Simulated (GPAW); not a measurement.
Here is a GPAW 26.7.0 calculation.

The input run.py:

```python
from ase import Atoms
from ase.eos import EquationOfState
from ase.io import Trajectory
from ase.units import GPa
from gpaw import GPAW, PW

atoms = Atoms(['Sn', 'Se', 'S'],
              cell=[[3.76020271, 0.0, 0.0],
                    [-1.880101355, 3.2564310702, 0.0],
                    [0.0, 0.0, 6.36402501]],
              scaled_positions=[[0.3333333333, 0.6666666667, 0.00764606],
                                [0.0, 0.0, 0.7577104],
                                [0.6666666667, 0.3333333333, 0.23464454]],
              pbc=True)

traj = Trajectory('eos.traj', 'w')
volumes, energies = [], []
for x in [0.94, 0.96, 0.98, 1.0, 1.02, 1.04, 1.06]:
    a = atoms.copy()
    a.set_cell(atoms.cell * x**(1 / 3), scale_atoms=True)
    calc = GPAW(mode=PW(600),
                xc='MGGA_X_R2SCAN+MGGA_C_R2SCAN',
                kpts={'size': (7, 7, 4), 'gamma': True},
                occupations={'name': 'fermi-dirac', 'width': 0.05},
                nbands=24,
                convergence={'density': 1e-05, 'energy': 1e-05},
                maxiter=150,
                txt=f'eos-{x:.2f}.txt')
    a.calc = calc
    energies.append(a.get_potential_energy(force_consistent=True))
    volumes.append(a.get_volume())
    p = -a.get_stress()[:3].mean() / GPa
    calc.write(f'eos-{x:.2f}.gpw')
    traj.write(a)
    print(f'{x:.2f} {volumes[-1]:10.4f} A^3 {energies[-1]:14.6f} eV {p:9.3f} GPa', flush=True)

v0, e0, B = EquationOfState(volumes, energies, eos='birchmurnaghan').fit()
print(f'V0 = {v0:.4f} A^3, E0 = {e0:.6f} eV, B0 = {B / GPa:.2f} GPa')
```

Potentials or basis: GPAW PAW data sets (gpaw-data 1.2.1), pw.

The run is started by

```sh
$ OMP_NUM_THREADS=1 python run.py
```

(1) What does it give for the equilibrium volume?

(2) What does it give for the bulk modulus at fixed shape and positions?

Results:

(1) 25.94 Å³/atom (rough: see the caveat).

(2) 70 GPa (rough).

Caveat: the cell was scaled at fixed shape and fractional positions, which overstates the stiffness of a crystal with free parameters, most of all of layers and chains; the PAW data sets were made with another functional, which shifts forces and pressure a little.

Cost: the r2SCAN equation of state behind this (3 atoms in its input) took 16 min of wall time on one thread of Arm Neoverse V2. The host was shared with other jobs.
